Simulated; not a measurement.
# How far is PAW off for LaS?

```
La S
1.0
     4.07550    0.00000    0.00000
     0.00000    4.07550    0.00000
     0.00000    0.00000   10.60026
La S
2 2
Direct
  0.00000 0.50000 0.62159
  0.50000 0.00000 0.37841
  0.50000 0.00000 0.65456
  0.00000 0.50000 0.34544
```

Atom numbers follow the list: La1, La2, S3, S4.

Structure from Materials Project entry mp-20215 (possibly hypothetical), not relaxed further.

Spin–orbit coupling is left out, though it moves levels of the heavy atoms by tenths of an eV or more.

All numbers are computed: DFT, LDA, PAW with the program's default frozen-core files, scalar-relativistic; DFT, LDA, all-electron PAW with datasets made for the crystal, scalar-relativistic; DFT, LDA, all-electron LAPW, scalar-relativistic.

For PAW: a Γ-centred 9×9×4 k mesh, Fermi–Dirac smearing of 0.05 eV, cutoff 420 eV, no spin polarisation; the PAW files were made with PBE, and the program remakes their frozen cores for this functional. The crystal-made all-electron datasets (AE datasets) take a cutoff of 240 eV at this cell. LAPW targets a basis error of 0.5 meV/atom. The runs share mesh, smearing and spin set-up. Plane-wave (PAW) pressures include the program's estimate of the Pulay term.

Stress and pressure are positive in compression.

Levels count from the Fermi level.

```csv
quantity,PAW,AE datasets,LAPW
pressure (GPa),-2.40,-2.38,-2.38
stress xx (GPa),-2.91,-2.88,-2.88
stress zz (GPa),-1.40,-1.39,-1.39
"force on La1, z (eV/Å)",-0.109,-0.108,-0.108
"force on S3, z (eV/Å)",-0.375,-0.373,-0.373
highest filled level at X (eV),-3.888,-3.889,-3.889
lowest empty level at X (eV),0.822,0.828,0.828
highest filled level at A (eV),-0.998,-0.999,-0.999
lowest empty level at A (eV),1.166,1.179,1.179
highest filled level at R (eV),-3.890,-3.891,-3.891
lowest empty level at R (eV),0.820,0.826,0.826
```

PAW's pressure differs from the LAPW value by -0.02 GPa.

Timing: 3 timed runs behind this (inputs of 4 atoms) took 28 to 51 s of wall time each, on one thread (processor not recorded). The program was a development build.
